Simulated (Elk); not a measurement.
Crystal: SrO.

```
CELL_PARAMETERS angstrom
0.00000 2.56630 2.56630
2.56630 0.00000 2.56630
2.56630 2.56630 0.00000
ATOMIC_POSITIONS crystal
Sr 0.50000 0.50000 0.50000
O 0.00000 0.00000 0.00000
```

Base run:

```yaml
Program: Elk 11.2.3 (patched build)
Functional: PBE
Potentials_or_basis: APW+lo
rgkmax: 8
k_mesh: 9 × 9 × 9
Occupations: fermi-dirac, width 0.05 eV
Spin: no spin polarisation
```

Its results: band gap on the k mesh 3.38 eV, indirect (least direct gap 3.46 eV).

The run is repeated on the same cell with these changes: functional from PBE to LDA. What comes out?

Band gap on the k mesh 3.21 eV, indirect (least direct gap 3.29 eV).

A k mesh can miss the band edges.

Wall times with 2 atoms in the input: LDA band structure, 16 s; PBE band structure, 18 s. They ran on 2 threads of Arm Neoverse N1. The times give a sense of scale, and aren't a controlled comparison. The hosts were shared with other jobs.
